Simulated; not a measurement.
Crystal: CuF2.

```
Cu F
1.0
    -1.86640    1.86640    5.96693
     1.86640   -1.86640    5.96693
     1.86640    1.86640   -5.96693
Cu F
1 2
Direct
  0.00000 0.00000 0.00000
  0.00000 0.50000 0.50000
  0.50000 0.00000 0.50000
```

The cell comes from a database or a generator and needn't be the stable form of this composition.

Base run:

- Program: an electronic-structure code
- Functional: LDA
- Potentials or basis: built-in PAW
- Cutoff: 420 eV
- Density cutoff: 1680 eV
- k mesh: 10 × 10 × 10
- Occupations: fermi-dirac, width 0.05 eV
- Spin: no spin polarisation

Its results: band gap on the k mesh none (metal or under the smearing width); pressure -3.4 GPa.

Problem. The run is repeated on the same cell with these changes: functional from LDA to r2SCAN; cutoff from 420 eV to 500 eV; density cutoff from 1680 eV to 2000 eV. What comes out?

Solution. Band gap on the k mesh none (metal or under the smearing width); pressure -1.2 GPa.

Caveats: an odd number of electrons without spin polarisation forces a metal; a magnetic or distorted state may lie lower; the run has no spin polarisation; semilocal functionals often make such compounds metallic where correlation or magnetic order opens a gap, which also shifts bond lengths; the PAW data sets come from PBE, with cores solved anew for the run's functional, which leaves a small shift of forces and pressure.

Not every run made on this cell is shown here.

Wall-clock times with 3 atoms in the input: LDA band structure, 20 s; r2SCAN band structure, 40 s. They ran on 2 threads of Intel Xeon at 2.5 GHz (Skylake/Cascade Lake). Launch command: `dft run input.yaml --threads 2 --pin off --max-ram 5632MiB --backend cpu --events-out ev --progress --plain --runs-dir out`. Each time covers all that its run computed. The hosts were shared, so the times are rough. The program was a development build.
